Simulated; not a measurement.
**Notes on SrCuO2**

```yaml
crystal:
  lattice:
    - [1.80978, 8.26816, 0.00000]
    - [1.80978, -8.26816, 0.00000]
    - [0.00000, 0.00000, -3.93572]
  atoms:
    - { symbol: O, position: [0.94200, 0.05800, 0.75000] }
    - { symbol: O, position: [0.05800, 0.94200, 0.25000] }
    - { symbol: O, position: [0.18100, 0.81900, 0.75000] }
    - { symbol: O, position: [0.81900, 0.18100, 0.25000] }
    - { symbol: Cu, position: [0.06200, 0.93800, 0.75000] }
    - { symbol: Cu, position: [0.93800, 0.06200, 0.25000] }
    - { symbol: Sr, position: [0.32000, 0.68000, 0.75000] }
    - { symbol: Sr, position: [0.68000, 0.32000, 0.25000] }
```

Single point with PBE, with U_eff = 5.48 eV on Cu d (all-electron-ortho-atomic projectors), collinear spin. Cutoff 420 eV, PAW datasets, 5×5×5 Γ-centred k mesh, fermi-dirac filling (width 0.1 eV).

No atom carries over 0.3 μB, and the net moment is 0.45 μB a cell; the state need not be the lowest.

Question: Is there a gap?

Answer: It is a metal, with about 1.8 states/eV a cell as the mean within 0.25 eV of the Fermi level, mostly O p (53 %) and Cu d (40 %).

Question: What do density and ELF say about some of the short contacts?

Answer: O–Cu at 1.97 Å: least valence density 0.62 e/Å³ and ELF 0.22 there. O–Sr at 2.30 Å: least valence density 0.39 e/Å³ and ELF 0.12 there. Both are smooth PAW fields, read partly inside the augmentation spheres.

Question: What does the stress say?

Answer: The pressure is 1.1 GPa (compression positive), so with the atoms held at these fractions the cell would first expand; the forces are large, so a full relaxation may end otherwise. The principal stresses 0.3, 1.4, 1.6 GPa differ, so its shape would change too.

Question: Which atom feels the largest force, and which way?

Answer: The largest is on Sr7 (and as large on other atoms): 2.32 eV/Å, components (0.00, 2.32, 0.00). It makes 180° with the line to a nearest neighbour, O3 at 2.30 Å, pointing away from it.

Question: Which element gives electrons and which takes them?

Answer: Bader charges in e: Sr +1.52, Cu +0.87, O -1.33 to -1.07. In the mean Sr gives up most and O takes most.

Origin: a database entry at a rescaled volume. Caveats: forces this large suggest misplaced atoms in the database entry; the k mesh is coarse if the cell is a metal; atoms or cell far from equilibrium.

Cost: the run behind this (8 atoms in its input) took 2 min of wall time on one thread (processor not recorded). The program was a development build.
